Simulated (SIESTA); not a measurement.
## TaSe2 under changes of volume

One of the cells (23.918 Å³/atom); the others are scaled copies at fixed shape and fractional positions:

```
CELL_PARAMETERS angstrom
1.74740 1.00886 6.78390
-1.74740 1.00886 6.78390
0.00000 -2.01772 6.78390
ATOMIC_POSITIONS crystal
Ta 0.99994 0.99994 0.99994
Se 0.58417 0.58417 0.58417
Se 0.74889 0.74889 0.74889
```

Measurements of this composition are mostly on another form, of space group No. 194.

* Program: SIESTA 5.4.2
* Functional: PBE
* Potentials or basis: PseudoDojo 0.4 standard (PBE files)
* Basis: DZP (energy shift 0.002 Ry)
* Grid cutoff: 800 Ry
* Energy shift: 0.002 Ry
* k mesh: 9 × 9 × 9
* Occupations: fermi-dirac, width 0.05 eV
* Spin: no spin polarisation

```tsv
volume (Å³/atom)	energy over the lowest point (meV/atom)	pressure (GPa)	largest force (eV/Å)
22.043	100.38	13.9	1.914
22.512	64.39	10.8	1.530
22.981	37.09	8.0	1.180
23.918	5.55	3.0	0.539
24.387	0.00	0.9	0.259
24.856	?	?	?
```

**Question.** What does the run at 24.856 Å³/atom give?

**Answer.** Energy over the lowest point 0.21 meV/atom; pressure -1.0 GPa; largest force 0.006 eV/Å.

Worked out: A Birch-Murnaghan fit of order 3 (a polynomial in V^(-2/3)) to the other rows has its minimum at 24.58 Å³/atom, just outside them, with B0 = V·E''(V) = 104 GPa and B' = 3.7 at fixed shape and positions, which overstates the stiffness. It gives 0.50 meV/atom at 24.856 Å³/atom, against the run's 0.21, and -dE/dV = -1.1 GPa, against -1.0.

Energies are extrapolated to zero smearing.

Caveats: semicore shells carry a single zeta, which can move pressures by several GPa and volumes by a few percent; the basis of atomic orbitals isn't converged, which shifts pressures, moduli and gaps; forces of over 1 eV/Å show positions far from the minimum, so gaps and moduli don't describe the material at rest (some runs).

Run times: 6 timed runs behind this (PBE single point; inputs of 3 atoms) took 4.8 to 6.1 min of wall time each (median 5.4 min), on one thread of Arm Neoverse V1. Launch command of the longest: `siesta TaSe2.fdf > TaSe2.out 2>&1`. The hosts were shared, so the times are rough.
